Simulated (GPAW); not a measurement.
Runs of GPAW 26.7.0 on Mo2C. Symmetry: P-3m1, No. 164, trigonal system. The conventional cell has a = 3.056 Å, b = 3.056 Å, c = 4.639 Å, α = 90.00°, β = 90.00°, γ = 120.00°. Mo (site symmetry 3m) has 3 C at 2.11 Å as nearest neighbours. C (site symmetry -3m) has 6 Mo at 2.11 Å as nearest neighbours. The cell comes from a database or a generator and needn't be the stable form of this composition.

```tsv
task	level	potentials or basis	U	k mesh	cutoff (eV)	maxiter	band path	band points	convergence	pressure (GPa)	largest force (eV/Å)
band structure	PBEsol+U	PAW data sets generated in the run's folder for this functional, pw	Mo d U = 8 eV	7 × 7 × 4	800	150	GMKGALHA,LM,KH	60	-	24.1	0.73
band structure	PBEsol+U	PAW data sets generated in the run's folder for this functional, pw	Mo d U = 2 eV	7 × 7 × 4	800	150	GMKGALHA,LM,KH	60	-	(a)	0.02
single point	LDA	the program's PAW data sets (release 1.2.1) made for this functional, pw	-	8 × 8 × 5	600	120	-	-	default	-11.9	0.38
band structure	PBEsol	PAW data sets generated in the run's folder for this functional, pw	-	7 × 7 × 4	800	150	GMKGALHA,LM,KH	60	-	-6.1	0.09
band structure	PBEsol+U	PAW data sets generated in the run's folder for this functional, pw	Mo d U = 1 eV	7 × 7 × 4	800	150	GMKGALHA,LM,KH	60	-	-6.0	0.05
band structure	PBEsol+U	PAW data sets generated in the run's folder for this functional, pw	Mo d U = 3 eV	7 × 7 × 4	800	150	GMKGALHA,LM,KH	60	-	-5.6	0.01
band structure	PBEsol+U	PAW data sets generated in the run's folder for this functional, pw	Mo d U = 6 eV	7 × 7 × 4	800	150	GMKGALHA,LM,KH	60	-	-0.1	0.09
band structure	PBEsol+U	PAW data sets generated in the run's folder for this functional, pw	Mo d U = 4 eV	7 × 7 × 4	800	150	GMKGALHA,LM,KH	60	-	(b)	0.04
```

Alike in all rows: no spin polarisation; cell as given; smearing fermi-dirac 0.05 eV.

Fill in the values left out.

(a) -5.8; (b) -5.0.

Caveats: U without spin polarisation on a metal has little footing (some runs); the U is typed as a test and isn't derived for this compound (some runs); the cutoff is short for stress and forces, so pressures can be off by a GPa or more (some runs).

Wall time of the runs with 3 atoms in the input: LDA single point, 33 s; PBEsol band structure, 64 s; PBEsol+U band structure (6 runs), 62 s to 1.8 min each. They ran on one thread of Arm Neoverse V1. This isn't a like-for-like benchmark. The hosts were shared, so the times are rough.
